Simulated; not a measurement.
The system is LaGe2Pd2.

```
La Pd Ge
1.0
    -2.19478    2.19478    5.05204
     2.19478   -2.19478    5.05204
     2.19478    2.19478   -5.05204
La Pd Ge
1 2 2
Direct
  0.00000 0.00000 0.00000
  0.75000 0.25000 0.50000
  0.25000 0.75000 0.50000
  0.37587 0.37587 0.00000
  0.62413 0.62413 0.00000
```

The cell is a database's computed one.

* Program: an electronic-structure code
* Task: relaxation of cell and atoms
* Functional: PBEsol
* Potentials or basis: built-in PAW
* Cutoff: 420 eV (not typed: the program's choice for these potentials)
* k mesh: 9 × 9 × 9
* Occupations: fermi-dirac, width 0.05 eV
* Spin: no spin polarisation

At the start: volume 19.47 Å³/atom.

Where does the relaxation end?

It ends after 5 steps and the volume is 18.95 Å³/atom (-2.6 %); space group I4/mmm (No. 139, to 0.05 Å).

Step by step:
```tsv
step	energy change (eV)	largest force (eV/Å)	volume (Å³)
1	0.0000	0.1520	97.34
2	-0.0220	0.0462	93.64
3	-0.0270	0.0141	94.82
4	-0.0270	0.0067	94.77
5	-0.0265	0.0067	94.77
```

Final structure:
```yaml
crystal:
  lattice:
    - [-2.16881, 2.16881, 5.03672]
    - [2.16881, -2.16881, 5.03672]
    - [2.16881, 2.16881, -5.03672]
  atoms:
    - { symbol: La, position: [0.00000, 0.00000, 0.00000] }
    - { symbol: Pd, position: [0.75000, 0.25000, 0.50000] }
    - { symbol: Pd, position: [0.25000, 0.75000, 0.50000] }
    - { symbol: Ge, position: [0.37610, 0.37610, 0.00000] }
    - { symbol: Ge, position: [0.62390, 0.62390, 0.00000] }
```

Caveat: the plane-wave basis is chosen anew once the cell has moved, so the energies of steps on either side of that aren't comparable; the PAW data sets come from PBE, with cores solved anew for the run's functional, which leaves a small shift of forces and pressure.

Time and hardware: the PBEsol cell relaxation behind this (5 atoms in its input) took 52 s of wall time on 2 threads of Arm Neoverse V2, with a peak memory of 0.6 GiB. Command: `dft run input.yaml --threads 2 --pin off --max-ram 5632MiB --backend cpu --events-out ev --progress --plain --runs-dir out`. The host was shared, and the program was a development build.
